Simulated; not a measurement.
The system is NbTe2.

```xyz
3
Lattice="3.7205 0.0000 0.0000 -1.8602 3.2220 0.0000 0.0000 0.0000 7.1483" Properties=species:S:1:pos:R:3 pbc="T T T"
Te    0.0000    2.1480    1.8183
Te    1.8602    1.0740    5.3300
Nb    0.0000    0.0000    0.0000
```

Measurements of this composition are mostly on another form, of space group No. 12.

Base run:

- Program: an electronic-structure code
- Functional: LDA
- Potentials or basis: all-electron LAPW, scalar-relativistic
- Cutoff: 217 eV
- Density cutoff: 870 eV
- Basis error allowed: 0.002 eV/atom
- k mesh: 8 × 8 × 4
- Occupations: fermi-dirac, width 0.05 eV
- Spin: no spin polarisation

Its results: pressure -5.1 GPa; largest force 0.311 eV/Å.

Q: The run is repeated on the same cell with these changes: functional from LDA to PBEsol; hubbard terms from none to Nb d U = 2 eV. What comes out?

A: Pressure -3.1 GPa; largest force 0.116 eV/Å.

Several settings changed at once, so the effect can't be laid on one alone.

Caveats: U is the effective U less J, on atomic orbitals that reach past the spheres (some runs); this functional lacks dispersion, which binds the layers, so the pressure and a relaxed spacing across them are unreliable (some runs); U without spin polarisation on a metal has little footing (some runs); the U is typed as a test and isn't derived for this compound (some runs).

Not every run made on this cell is shown here.

Run times: of two timed runs behind this (inputs of 3 atoms), the shorter needed 14 s of wall time and the longer 15 s, on 2 threads of Arm Neoverse V2. Of these: LDA band structure, 15 s. Launch command: `dft run input.yaml --threads 2 --pin off --max-ram 8192MiB --backend cpu --events-out ev --progress --plain --runs-dir out`. The hosts were shared, and the program was a development build.
